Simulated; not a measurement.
YB6:

```xyz
7
Lattice="4.1130 0.0000 0.0000 0.0000 4.1130 0.0000 0.0000 0.0000 4.1130" Properties=species:S:1:pos:R:3 pbc="T T T"
Y     0.0000    0.0000    0.0000
B     2.0565    2.0565    3.2616
B     2.0565    2.0565    0.8514
B     2.0565    3.2616    2.0565
B     3.2616    2.0565    2.0565
B     2.0565    0.8514    2.0565
B     0.8514    2.0565    2.0565
```

| Property | Result |
| --- | --- |
| Program | unnamed code |
| Task | relaxation of cell and atoms |
| Functional | PBEsol |
| Potentials or basis | built-in PAW |
| Cutoff | 420 eV (not typed: the program's choice for these potentials) |
| k mesh | 7 × 7 × 7 |
| Occupations | fermi-dirac, width 0.05 eV |
| Spin | no spin polarisation |

At the start: volume 9.94 Å³/atom.

Task: How do energy, volume and symmetry change on relaxing?

Result: It ends after 7 steps and the volume is 9.68 Å³/atom (-2.6 %); space group Pm-3m (No. 221, to 0.05 Å).

Step by step:
```tsv
step	energy change (eV)	largest force (eV/Å)	volume (Å³)
1	0.0000	2.1736	69.58
2	-0.1985	0.9879	67.45
3	-0.2378	0.0207	67.40
4	-0.2383	0.0052	67.77
5	-0.2359	0.0059	67.77
6	-0.2359	0.0000	67.74
7	-0.2358	0.0000	67.74
```

Final structure:
```
Y B
1.0
     4.07638    0.00000    0.00000
     0.00000    4.07638    0.00000
     0.00000    0.00000    4.07638
Y B
1 6
Direct
  0.00000 0.00000 0.00000
  0.50000 0.50000 0.80112
  0.50000 0.50000 0.19888
  0.50000 0.80112 0.50000
  0.80112 0.50000 0.50000
  0.50000 0.19888 0.50000
  0.19888 0.50000 0.50000
```

Caveat: the plane-wave basis is chosen anew once the cell has moved, so the energies of steps on either side of that aren't comparable; the PAW data sets come from PBE, with cores solved anew for the run's functional, which leaves a small shift of forces and pressure.

Cost: the PBEsol cell relaxation behind this (7 atoms in its input) needed 4.4 s on 4 threads of Arm Neoverse V2, with a peak memory of 0.37 GiB. The command was `dft run input.yaml --threads 4 --pin off --max-ram 11264MiB --backend cpu --events-out ev --progress --plain --runs-dir out`. The host was shared, and the program was a development build.
